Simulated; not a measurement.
This session for a check of PAW against all-electron LAPW of MgRh, space group Pm-3m with the program's Python interface holds a mistake.

The cells in order, each with its output:

**Cell 1**
```python
import dft as az
import numpy as np
import pandas as pd
```

**Cell 2**
```python
def count_gap(report):
    # lowest empty less highest filled band, counting bands; zero where they overlap
    return max(report.get("gap_by_band_count_ev") or 0.0, 0.0)
```

**Cell 3**
```python
mgrh = (
    az.Lattice.from_parameters(3.0992, 3.0992, 3.0992, alpha=90.0, beta=90.0, gamma=90.0)
    .atom("Mg", (0.0, 0.0, 0.0))
    .atom("Rh", (0.5, 0.5, 0.5))
)
```

**Cell 4**
```python
[site.symbol for site in mgrh.resolved().sites]
```
Output:
```text
['Mg', 'Rh']
```

**Cell 5**
```python
base = (
    mgrh.calculation()
    .kpoints(9)
    .functional("pbesol")
    .occupations(az.OccupationsMethod.FERMI_DIRAC, width=0.05)
    .stress()
    .forces()
    .band_table()
)
variants = {
    "PAW": base.pseudopotentials("paw"),
    "LAPW": base.pseudopotentials("all_electron", lapw=True),
}
# totals differ by the cores that each treatment holds, so compare what does not depend on them
rows = []
for label, variant in variants.items():
    summary = variant.run(threads=1, backend="cpu").report()
    levels = np.array(summary["eigenvalues_ev"][0]) - summary["fermi_energy_ev"]
    print(label, "levels at the first k-point near E_F:", np.round(levels[np.abs(levels) < 5], 3))
    rows.append((label, summary["n_electrons"], np.trace(summary["stress_gpa"]) / 3, count_gap(summary)))
print(pd.DataFrame(rows, columns=["treatment", "electrons in bands", "P GPa", "gap by band count eV"]).round(4).to_string(index=False))
```
Output:
```text
DeckWarning: basis.ecutwfc = 420 eV, auto-derived from the records' recommended cutoffs: set by Mg (normal level)
Traceback (most recent call last):
  File "<cell 5>", line 17, in <module>
    summary = variant.run(threads=1, backend="cpu").report()
TypeError: 'dict' object is not callable
```

What is wrong, and how is it mended?

The fault: report is a dict, not a method. The change:

```diff
--- before
+++ after
@@
 for label, variant in variants.items():
-    summary = variant.run(threads=1, backend="cpu").report()
+    summary = variant.run(threads=1, backend="cpu").report
     levels = np.array(summary["eigenvalues_ev"][0]) - summary["fermi_energy_ev"]
```

The cells in order, each with its output:

(earlier cells as before)

In [5]:
```python
base = (
    mgrh.calculation()
    .kpoints(9)
    .functional("pbesol")
    .occupations(az.OccupationsMethod.FERMI_DIRAC, width=0.05)
    .stress()
    .forces()
    .band_table()
)
variants = {
    "PAW": base.pseudopotentials("paw"),
    "LAPW": base.pseudopotentials("all_electron", lapw=True),
}
# totals differ by the cores that each treatment holds, so compare what does not depend on them
rows = []
for label, variant in variants.items():
    summary = variant.run(threads=1, backend="cpu").report
    levels = np.array(summary["eigenvalues_ev"][0]) - summary["fermi_energy_ev"]
    print(label, "levels at the first k-point near E_F:", np.round(levels[np.abs(levels) < 5], 3))
    rows.append((label, summary["n_electrons"], np.trace(summary["stress_gpa"]) / 3, count_gap(summary)))
print(pd.DataFrame(rows, columns=["treatment", "electrons in bands", "P GPa", "gap by band count eV"]).round(4).to_string(index=False))
```
```text
DeckWarning: basis.ecutwfc = 420 eV, auto-derived from the records' recommended cutoffs: set by Mg (normal level)
PAW levels at the first k-point near E_F: [-2.879 -2.879 -0.159 -0.159 -0.159]
LAPW levels at the first k-point near E_F: [-2.88  -2.88  -0.159 -0.159 -0.159]
treatment  electrons in bands   P GPa  gap by band count eV
      PAW                27.0 -2.0652                   0.0
     LAPW                37.0 -2.0664                   0.0
```

Reading the output:
- For a metal this k-point mesh is coarse: on a finer one energies can move by several to tens of meV an atom and pressures by half a GPa or more, differences at one mesh by less.
- A gap by band count of zero or less means overlapping bands, a metal, and at an odd count of electrons it is no gap at all.
- The starting cell is as deposited in a crystallographic database; the results hold for this polymorph, which needn't be the stable one.
- Levels are Kohn-Sham eigenvalues on this mesh, without spin-orbit coupling.
- Warnings are shown shortened and without file and line.
- Pressure is positive in compression; the treatments may keep other shells as core, so totals and counts of electrons can differ.
- It ran for 10 s on 1 thread of Arm Neoverse V1 (shared host), peak memory 0.5 GiB.
